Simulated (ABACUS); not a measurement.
The system is TbRh.

```
CELL_PARAMETERS angstrom
3.41700 0.00000 0.00000
0.00000 3.41700 0.00000
0.00000 0.00000 3.41700
ATOMIC_POSITIONS crystal
Tb 0.50000 0.50000 0.50000
Rh 0.00000 0.00000 0.00000
```

| Quantity | Value |
| --- | --- |
| Program | ABACUS 3.10.1 |
| Task | single point |
| Functional | PBE |
| Potentials or basis | PseudoDojo NC SR 0.4.1 PBE standard, lanthanides 3+ (f in core) |
| Cutoff | 1211 eV |
| Density cutoff | 4844 eV |
| Basis | plane waves |
| k mesh | 8 × 8 × 8 |
| Occupations | fermi-dirac, width 0.05 eV |
| Spin | collinear spin, ferromagnetic start |
| Starting moments | [0.0, 0.6] μB |

On this cell: largest force zero by symmetry; net moment 0.00 μB per cell; band gap on the k mesh none (metal or under the smearing width).

The same run follows on a disturbed copy (atoms moved at random, drawn with an rms of 0.05 Å):

```xyz
2
Lattice="3.4170 0.0000 0.0000 0.0000 3.4170 0.0000 0.0000 0.0000 3.4170" Properties=species:S:1:pos:R:3 pbc="T T T"
Tb    1.6708    1.7083    1.7082
Rh    0.0217    0.0359   -0.0691
```

Task: What does the disturbed cell give?

Result: The energy (extrapolated to zero smearing) moves by +8.4 meV/atom; largest force 0.346 eV/Å; net moment 0.00 μB per cell; band gap on the k mesh none (metal or under the smearing width).

Forces on the atoms (eV/Å):
```
Tb   0.210  0.128 -0.243
Rh  -0.210 -0.128  0.243
```

Caveats: the magnetic or orbital state may not be the lowest; spin-orbit coupling is left out, which moves the levels of the heavy elements; the 4f electrons are frozen in the core as for a trivalent ion, so they carry no moment and show no levels.

Of two timed runs behind this (PBE single point; inputs of 2 atoms), the shorter needed 13 s of wall time and the longer 95 s, on 4 MPI ranks of AMD EPYC 9R45 (Zen 5). Launch command: `OMP_NUM_THREADS=1 mpirun -np 4 abacus > log`. The hosts were shared with other jobs, which can slow a run.
